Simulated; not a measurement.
## Co under changes of volume

One of the cells (10.688 Å³/atom); the others are scaled copies at fixed shape and fractional positions:

```
CELL_PARAMETERS angstrom
2.47056 0.00000 0.00000
-1.23528 2.13957 0.00000
0.00000 0.00000 8.08823
ATOMIC_POSITIONS crystal
Co 0.66667 0.33333 0.75000
Co 0.00000 0.00000 0.50000
Co 0.33333 0.66667 0.25000
Co 0.00000 0.00000 0.00000
```

- Program: an electronic-structure code
- Functional: r2SCAN
- Potentials or basis: all-electron LAPW, scalar-relativistic
- Cutoff: 290 eV (chosen from the basis error)
- Basis error allowed: 0.002 eV/atom
- k mesh: 12 × 12 × 4
- Occupations: fermi-dirac, width 0.05 eV
- Spin: collinear spin, ferromagnetic start
- Starting moments: [2.0, 2.0, 2.0, 2.0] μB

| volume (Å³/atom) | energy over the lowest point (meV/atom) | pressure (GPa) | moment (μB per cell) |
| --- | --- | --- | --- |
| 10.047 | ? | ? | ? |
| 10.261 | 13.04 | 10.3 | 7.04 |
| 10.475 | 3.08 | 4.8 | 7.06 |
| 10.688 | 0.00 | -0.1 | 7.08 |
| 10.902 | 3.05 | -4.4 | 7.09 |
| 11.116 | 11.56 | -8.2 | 7.11 |
| 11.330 | 24.90 | -11.4 | 7.14 |

Problem. What does the run at 10.047 Å³/atom give?

Solution. Energy over the lowest point 30.82 meV/atom; pressure 16.4 GPa; moment 7.02 μB per cell.

Worked out: A Birch-Murnaghan fit of order 3 (a polynomial in V^(-2/3)) to the other rows has its minimum at 10.68 Å³/atom with B0 = V·E''(V) = 230 GPa and B' = 4.9 at fixed shape and positions, which overstates the stiffness. It gives 30.79 meV/atom at 10.047 Å³/atom, against the run's 30.82, and -dE/dV = 16.4 GPa, against 16.4. A straight line through the other rows of the moment, of slope 0.0882 μB per Å³/atom, extrapolates to 7.02 μB, against the run's 7.02.

Energies are extrapolated to zero smearing.

Cost: 7 timed runs behind this (r2SCAN single point; inputs of 4 atoms) took 51 to 59 s of wall time each (median 52 s), on 4 threads of Arm Neoverse V1. Launch command: `dft run input.yaml --threads 4 --pin off --max-ram 12288MiB --backend cpu --events-out ev --progress --plain --runs-dir out`. The hosts were shared, so the times are rough. The program was a development build.
